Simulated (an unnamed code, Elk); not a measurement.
**unnamed-code LAPW against Elk on YRh**

```yaml
crystal:
  lattice:
    - [3.40700, 0.00000, 0.00000]
    - [0.00000, 3.40700, 0.00000]
    - [0.00000, 0.00000, 3.40700]
  atoms:
    - { symbol: Y, position: [0.50000, 0.50000, 0.50000] }
    - { symbol: Rh, position: [0.00000, 0.00000, 0.00000] }
```

Atoms are numbered in the order listed.

The cell is COD entry 2310893, as deposited and not checked against the literature; nothing was relaxed.

All numbers are computed: DFT, PBE, all-electron LAPW, scalar-relativistic (unnamed code); DFT, PBE, all-electron APW+lo, Dirac cores, scalar-relativistic bands (Elk 11.2.3 with local patches).

For LAPW: a Γ-centred 11×11×11 k mesh, Fermi–Dirac smearing of 0.05 eV, basis error target 1 meV/atom, no spin polarisation. Elk uses a Γ-centred 9×9×9 k mesh, Fermi–Dirac smearing of 0.0272 eV, R·Kmax = 8 on the mean sphere radius, lmax = 10.

Levels are in eV from the Fermi level of each run, named by the unnamed code's filling and matched by band index.

```csv
quantity,unnamed code,Elk,difference
"third level below zero at M (0.500, 0.500, 0.000)",-2.638,-2.640,-0.002
"highest filled level at M (0.500, 0.500, 0.000)",-0.680,-0.678,+0.002
"lowest empty level at M (0.500, 0.500, 0.000)",0.238,0.232,-0.006
"third empty level at M (0.500, 0.500, 0.000)",1.794,1.785,-0.009
"third level below zero at R (0.500, 0.500, 0.500)",-1.019,-1.026,-0.007
"highest filled level at R (0.500, 0.500, 0.500)",-0.634,-0.636,-0.002
"lowest empty level at R (0.500, 0.500, 0.500)",5.002,5.037,+0.035
"third level below zero at X (0.000, 0.500, 0.000)",-1.821,-1.820,+0.001
"highest filled level at X (0.000, 0.500, 0.000)",-1.343,-1.336,+0.007
"lowest empty level at X (0.000, 0.500, 0.000)",0.381,0.386,+0.005
"third empty level at X (0.000, 0.500, 0.000)",2.326,2.339,+0.013
```

Problem. How closely do the listed levels (all under 8 eV) agree, and where least?

Solution. On average within 8 meV; the largest difference is 35 meV, for the lowest empty level at R (0.500, 0.500, 0.500). Mesh, smearing or basis can differ between the runs, so the differences give a measure of numerical error and don't rank the programs.

Wall time with 2 atoms in the input: unnamed code, 20 s on one thread of Arm Neoverse V2. The unnamed code was a development build.
